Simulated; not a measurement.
# Sr (Im-3m): settings compared, part 3 of 3

The steps go on from the part before.

## (6) Phonons, rPW86-PBE+D4

input.yaml

```yaml
crystal:
  lattice: { a: 4.2175437164, b: 4.2175437164, c: 4.2175437164, alpha: 109.4712206345, beta: 109.4712206345, gamma: 109.4712206345 }
  atoms:
    - { symbol: Sr, position: [0.0, 0.0, 0.0] }
kpoints:
  mp_grid: { grid: [6, 6, 6] }
scf:
  occupations: { method: cold, width: 0.05 }
hamiltonian:
  xc: { exchange: rpw86, correlation: pbe }
  dispersion: d4
  pseudopotentials:
    kind: all_electron
    lapw: { basis_error: 0.001 }
    dirac_shells: { Sr: ["3p"] }
output: {}
phonons:
  method: fd
  supercell: [2, 2, 2]
  qpath:
    path:
      - [0.0, 0.0, 0.0]
      - [0.5, -0.5, 0.5]
      - [0.0, 0.0, 0.5]
      - [0.0, 0.0, 0.0]
      - [0.25, 0.25, 0.25]
      - [0.5, -0.5, 0.5]
    npoints: 8
```

Potentials or basis: all-electron LAPW, inner shells corrected to Dirac's equation.

Command:

```bash
$ dft run input.yaml --threads 1 --pin off --max-ram 2560MiB --backend cpu --events-out ev --progress --plain --runs-dir out
```

Log:

```text
Warning: RAYON_NUM_THREADS=1 ignored (pool sized by the plan → 1); use --threads N
LAPW: plane waves up to 4.585 Å⁻¹, error target 1.0e-3 eV per atom; small_component_spin mean_spin; Sr in spheres of 2.046 Å, 20 of its electrons in bands, Dirac shells [2p, 3p] (how accurate: hamiltonian.pseudopotentials.lapw.basis_error, Limitations)
Engine: dft, aarch64-unknown-linux-gnu
Pseudopotentials: kind: all_electron
Pseudopotential: Sr, LAPW, valence charge 20, lapw/all_electron/scalar/gaussian/Sr, Koelling and Harmon's equation with Dirac's for 2p 3p, gaussian nucleus
Functional definition: unnamed
  exchange = rpw86_x
  correlation = pbe_c
Crystal: 8 atoms, lattice volume = 462.005 Å³
Basis set: ecut = 80.0936755348964 eV, 767 PW (Γ), exchange–correlation at level 2
Bands: 112, of which v1, the nominal top of the filled ones, is band 80 counted from 1 (79 counted from 0)
Symmetry: 384 space group operations
k-points: 4 of 27
Non-local potential: Sr, projectors of the file, none
Initial density: superposition of atomic densities (chi_scale 0.1, normalization cell)
Initial wavefunctions: plane waves of lowest kinetic energy (no species holds an atomic orbital)
Functional: x = rpw86, c = pbe(β = 0.06672455060314922)
iter 1 solved again at ethr=4.66e-5 eV; its pass at ethr=1.00e-1 eV (dr2=7.46e-2 eV) is discarded
[... 50 lines left out ...]
  atom   5  Sr     0.00000000    -0.00000000     0.00000000
  atom   6  Sr     0.00000000    -0.00000000     0.00000000
  atom   7  Sr     0.00000000    -0.00000000     0.00000000
  atom   8  Sr    -0.00000000    -0.00000000     0.00000000
  max |Σ_I F_I| component: 6.05e-31 eV/Å
--- Band table (eV) ---
  k-point 0: bands = ["-117.9333", "-117.9333", "-117.9333", "-117.9333", "-117.9333", "-117.9333", "-117.9333", "-117.9333", "-117.9333", "-117.9333", "-117.9333", "-117.9333", "-117.9333", "-117.9333", "-117.9333", "-117.9333", "-117.9333", "-117.9333", "-117.9333", "-117.9333", "-117.9333", "-117.9333", "-117.9333", "-117.9333", "-117.9317", "-117.9317", "-117.9317", "-117.9317", "-117.9317", "-117.9317", "-117.9317", "-117.9317", "-117.9317", "-117.9317", "-117.9317", "-117.9317", "-117.9317", "-117.9317", "-117.9317", "-117.9317", "-31.0818", "-31.0696", "-31.0696", "-31.0696", "-31.0696", "-31.0696", "-31.0696", "-31.0601", "-13.1104", "-13.1104", "-13.1104", "-13.1104", "-13.1104", "-13.1104", "-13.0632", "-13.0632", "-13.0632", "-12.9980", "-12.9980", "-12.9980", "-12.9980", "-12.9980", "-12.9980", "-12.9408", "-12.9408", "-12.9408", "-12.9406", "-12.9406", "-12.9406", "-12.9406", "-12.9406", "-12.9406", "2.0211", "4.6028", "4.6028", "4.6028", "4.6028", "4.6028", "4.6028", "5.5061", "5.5061", "5.7946", "5.7946", "5.7946", "5.7946", "5.7946", "5.7946", "6.7835", "6.7835", "6.7835", "6.7835", "6.7835", "6.7835", "7.8713", "7.8713", "7.8713", "8.9181", "8.9181", "8.9181", "8.9181", "8.9181", "8.9181", "9.0353", "9.0353", "9.0353", "9.1256", "9.1256", "9.5753", "9.5753", "9.5753", "9.5753", "9.5753"]
  k-point 1: bands = ["-117.9333", "-117.9333", "-117.9333", "-117.9333", "-117.9333", "-117.9333", "-117.9333", "-117.9333", "-117.9333", "-117.9333", "-117.9333", "-117.9333", "-117.9333", "-117.9333", "-117.9333", "-117.9333", "-117.9333", "-117.9333", "-117.9333", "-117.9333", "-117.9333", "-117.9333", "-117.9333", "-117.9333", "-117.9317", "-117.9317", "-117.9317", "-117.9317", "-117.9317", "-117.9317", "-117.9317", "-117.9317", "-117.9317", "-117.9317", "-117.9317", "-117.9317", "-117.9317", "-117.9317", "-117.9317", "-117.9317", "-31.0787", "-31.0726", "-31.0696", "-31.0696", "-31.0696", "-31.0696", "-31.0672", "-31.0625", "-13.0987", "-13.0890", "-13.0890", "-13.0890", "-13.0890", "-13.0751", "-13.0689", "-13.0471", "-13.0331", "-13.0145", "-13.0066", "-13.0066", "-13.0066", "-13.0066", "-12.9841", "-12.9838", "-12.9718", "-12.9552", "-12.9541", "-12.9541", "-12.9541", "-12.9541", "-12.9407", "-12.9406", "2.4654", "3.6210", "4.5665", "4.5665", "4.5665", "4.5665", "5.0379", "5.5603", "5.6152", "5.7035", "6.0236", "6.0236", "6.0236", "6.0236", "6.4822", "6.6635", "6.6635", "6.6635", "6.6635", "7.0011", "7.1516", "7.5013", "7.5301", "7.6702", "7.9008", "8.1343", "8.2973", "8.8367", "8.8542", "8.8542", "8.8542", "8.8542", "8.9893", "9.1252", "9.2466", "9.3102", "9.4541", "9.4541", "9.4541", "9.4541"]
  k-point 2: bands = ["-117.9333", "-117.9333", "-117.9333", "-117.9333", "-117.9333", "-117.9333", "-117.9333", "-117.9333", "-117.9333", "-117.9333", "-117.9333", "-117.9333", "-117.9333", "-117.9333", "-117.9333", "-117.9333", "-117.9333", "-117.9333", "-117.9333", "-117.9333", "-117.9333", "-117.9333", "-117.9333", "-117.9333", "-117.9317", "-117.9317", "-117.9317", "-117.9317", "-117.9317", "-117.9317", "-117.9317", "-117.9317", "-117.9317", "-117.9317", "-117.9317", "-117.9317", "-117.9317", "-117.9317", "-117.9317", "-117.9317", "-31.0742", "-31.0742", "-31.0742", "-31.0708", "-31.0681", "-31.0660", "-31.0660", "-31.0660", "-13.0778", "-13.0778", "-13.0778", "-13.0746", "-13.0579", "-13.0579", "-13.0418", "-13.0418", "-13.0418", "-13.0402", "-13.0402", "-13.0402", "-12.9848", "-12.9848", "-12.9848", "-12.9789", "-12.9789", "-12.9730", "-12.9730", "-12.9730", "-12.9622", "-12.9506", "-12.9506", "-12.9506", "3.2809", "3.2809", "3.2809", "4.3561", "5.1434", "5.1434", "5.1434", "5.7765", "5.8200", "5.8200", "5.9497", "5.9497", "5.9497", "6.3642", "6.3642", "6.7776", "6.7776", "6.7776", "6.8338", "6.8338", "6.8338", "7.0687", "7.0687", "7.0687", "8.4620", "8.4620", "8.4620", "8.7058", "8.7058", "8.7058", "8.9445", "8.9445", "8.9445", "9.0919", "9.0919", "9.0919", "9.3009", "9.3009", "9.4112", "9.4263"]
  k-point 3: bands = ["-117.9333", "-117.9333", "-117.9333", "-117.9333", "-117.9333", "-117.9333", "-117.9333", "-117.9333", "-117.9333", "-117.9333", "-117.9333", "-117.9333", "-117.9333", "-117.9333", "-117.9333", "-117.9333", "-117.9333", "-117.9333", "-117.9333", "-117.9333", "-117.9333", "-117.9333", "-117.9333", "-117.9333", "-117.9317", "-117.9317", "-117.9317", "-117.9317", "-117.9317", "-117.9317", "-117.9317", "-117.9317", "-117.9317", "-117.9317", "-117.9317", "-117.9317", "-117.9317", "-117.9317", "-117.9317", "-117.9317", "-31.0758", "-31.0701", "-31.0701", "-31.0701", "-31.0701", "-31.0691", "-31.0691", "-31.0650", "-13.0668", "-13.0668", "-13.0613", "-13.0613", "-13.0613", "-13.0613", "-13.0528", "-13.0314", "-13.0314", "-13.0175", "-13.0175", "-12.9998", "-12.9998", "-12.9998", "-12.9998", "-12.9919", "-12.9818", "-12.9818", "-12.9735", "-12.9735", "-12.9735", "-12.9735", "-12.9701", "-12.9701", "2.8909", "3.9997", "3.9997", "3.9997", "3.9997", "4.8676", "5.4588", "5.4588", "5.8033", "5.8033", "6.0996", "6.2245", "6.2245", "6.4838", "6.4838", "6.4838", "6.4838", "7.3266", "7.3266", "7.3266", "7.3266", "7.6282", "7.6282", "7.7253", "7.9580", "7.9580", "8.0140", "8.0140", "8.0140", "8.0140", "8.3445", "8.4628", "8.8264", "8.8264", "9.3411", "9.3411", "9.3411", "9.3411", "9.3818", "9.3818"]
--- Phonons: 1 displaced member + reference (amplitude 0.01 Å, Σ member SCF iterations 6) ---
  symmetry images taken by strict's conditions (phonons.symmetry_images: auto; settled by no image being taken that strict refuses)
  ASR residual: 4.612e-5 → 0.000e0 eV/Å²; symmetrization residual: 3.553e-15 eV/Å²
  pairwise dispersion correction: d4 (s6 = 1.0, s8 = 1.12624034, s9 = 1.0, a1 = 0.38151218, a2_bohr = 4.75480472), with the weights of each atom's references fixed at the reference crystal's, and the forces and stress that the weights' published response gives there kept as a pressure on the atom's counted neighbours (hamiltonian.dispersion)
  largest component of a force at the reference: 6.8e-31 eV/Å
  ASR residual per site (eV/Å²): 4.61e-5
  Γ frequencies (cm⁻¹): 0.00 0.00 0.00
  density of states and harmonic sums: on the 18×18×18 q-mesh, interpolated from the force constants of a 2×2×2 supercell (no non-analytic term)
  largest difference from the sums on the solved wave vectors: F 7.52e-2 eV, S 1.07e-4 and C_V 3.23e-5 eV/K
  zero-point energy: 0.011769 eV/cell   skipped modes (ω ≤ 0): 3   left out of the sums: 1.71e-4 of the cell's modes: C_V's classical limit lies that fraction below 3 k_B per atom; for a crystal, a wire or a layer, F and S can be off by more, and a phonons.interpolated_qmesh denser along its periods is the remedy for the sampling
```

phdos.tsv:

```text
# omega_inv_cm	omega_thz	g_bin_mean(omega)[modes/inv_cm]
# format = dft-phdos/2
# interpolated_qmesh = 18 18 18
# force_constants_supercell = 2 2 2
# fixed_weight_pressure_dispersion = d4
# dispersion_damping = {"method":"d4","s6":1.0,"s8":1.12624034,"s9":1.0,"a1":0.38151218,"a2_bohr":4.75480472}
# lo_to_splitting: not included (the non-analytic LO-TO correction is not applied to the interpolated dynamical matrix; polar crystals: no LO-TO splitting at GAMMA, and LO and other optical branches, acoustic branches and sound speeds, and with them the density of states and the thermodynamics, can be off between the wave vectors that the force constants were sampled on, most near GAMMA; a larger extent of the force constants narrows that region and is not shown to mend the acoustic slopes)
# g_bin_mean(omega): the modes in a bin one row spacing wide, centred on omega, divided by that spacing. A flat band (one whose frequency is the same at every q-point) is counted whole in the row whose bin holds it (on the edge of two bins, in the lower row). The modes of the run's own cell are the sum of g_bin_mean times the row spacing in inv_cm (a plain sum, not the trapezoid rule); for a one-atom cell on a GAMMA-only q-mesh every row is zero, so that sum is 0, not 3
0.000000	0.000000	3.231737e-8
0.191738	0.005748	8.402516e-7
0.383475	0.011496	3.167102e-6
0.575213	0.017244	7.045186e-6
0.766950	0.022993	1.247450e-5
0.958688	0.028741	1.945506e-5
[... 493 lines left out ...]
95.677014	2.868325	2.690298e-3
95.868751	2.874073	1.034730e-4
```

Run time: 55 s. Hardware: 1 thread of Arm Neoverse V1, shared host; peak memory 0.47 GiB.

These settings aren't checked as converged: the numbers below hold their error.

Results:

```
Highest phonon frequency at Γ : 0 cm⁻¹
```

Caveat: the cell was measured hot, at 901 K.

## (7) The reference run

An earlier run on the cell as given: functional PBE; potentials or basis all-electron LAPW, scalar-relativistic; cutoff 73 eV (chosen from the basis error); basis error allowed 0.001 eV/atom; k mesh 8 × 8 × 8; occupations fermi-dirac, width 0.05 eV; no spin polarisation.

* Pressure: -0.7 GPa
* Band gap on the k mesh: none (metal or under the smearing width)

## (8) Summary

```tsv
task	level	potentials or basis	spin	cell	k mesh	cutoff (eV)	smearing	optics k mesh	broadening	basis xc grid	basis error allowed	other keys	gap on the mesh (eV)	pressure (GPa)	moment (μB)
band structure	r2SCAN	all-electron LAPW, scalar-relativistic	collinear, ferromagnetic start	as given	8 × 8 × 8	80	fermi-dirac 0.15 eV	-	-	-	0.0005 eV/atom	-	-	-0.3	0.00
band structure	rPW86-PBE+D3(BJ)	all-electron LAPW, relativistic spinors	SOC, no magnetisation	volume scaled by 0.96	6 × 6 × 6	84	fermi-dirac 0.025 eV	-	-	-	0.0005 eV/atom	-	-	-1.1	-
band structure	LDA	all-electron LAPW, scalar-relativistic	collinear, ferromagnetic start	as given	8 × 8 × 8	81	methfessel-paxton 0.15 eV	-	-	-	0.0005 eV/atom	-	-	-2.0	0.00
optical spectrum	PBEsol+D3(BJ)	all-electron LAPW, scalar-relativistic	collinear, ferromagnetic start	as given	8 × 8 × 8	81	fermi-dirac 0.1 eV	12 × 12 × 12	0.1 eV	3	0.0005 eV/atom	basis.xc_grid = 3	none	-	0.00
single point	PBE	all-electron LAPW, scalar-relativistic	off	as given	8 × 8 × 8	73	fermi-dirac 0.05 eV	-	-	-	0.001 eV/atom	-	none	-0.7	-
```

Caveats: the cell was measured hot, at 901 K; the starting moments weren't kept (some runs); pairwise dispersion overbinds metals, which lowers pressure and volume (some runs); the k mesh is thin for a metal, which can move the energy by tens of meV per atom (some runs); local fields are left out (some runs); spectra need much finer meshes, so this one isn't converged (some runs); independent-particle spectra lack excitons (some runs).

Compare energies only between runs with the same functional and basis.
